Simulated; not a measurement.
SnPd₃, DFT, PBEsol, all-electron LAPW, scalar-relativistic, run on 1 thread of Arm Neoverse V1 on a shared host.

The cell is COD entry 9004160, as deposited and not checked against the literature; nothing was relaxed. The listed cell was then made from it by scaling, straining or moving an atom.

Command: `dft run input.yaml --threads 1 --pin off --max-ram 4096MiB --backend cpu --events-out ev --progress --plain --runs-dir out`

```yaml
crystal:
  lattice:
    - [3.967, 0.0, 0.0]
    - [0.0, 3.967, 0.0]
    - [0.0, 0.0, 3.88766]
  atoms:
    - { symbol: Sn, position: [0.0, 0.0, 0.0] }
    - { symbol: Pd, position: [0.5, 0.5, 0.0] }
    - { symbol: Pd, position: [0.0, 0.5, 0.5] }
    - { symbol: Pd, position: [0.5, 0.0, 0.5] }
kpoints:
  mp_grid: { grid: [8, 8, 8] }
  band_path:
    path:
      - [0.0, 0.0, 0.0]
      - [0.0, 0.5, 0.0]
      - [0.5, 0.5, 0.0]
      - [0.0, 0.0, 0.0]
      - [0.0, 0.0, 0.5]
      - [0.0, 0.5, 0.5]
      - [0.5, 0.5, 0.5]
      - [0.0, 0.0, 0.5]
      - [0.0, 0.5, 0.0]
    npoints: 5
scf:
  occupations: { method: fermi_dirac, width: 0.05 }
hamiltonian:
  xc: pbesol
  pseudopotentials: { kind: all_electron, lapw: { basis_error: 0.001 } }
output:
  forces: true
  stress: true
  eigenvalues: true
```

Task: How large is the problem that the program sets up?

Result: 75 irreducible k-points, 611 plane waves at Γ, 64 bands.

Task: About how long does it take, and how much memory does it use?

Result: 2.7 min of wall time for 12 SCF iterations, with a peak of 0.9 GiB. Times on shared machines scatter by tens of per cent.
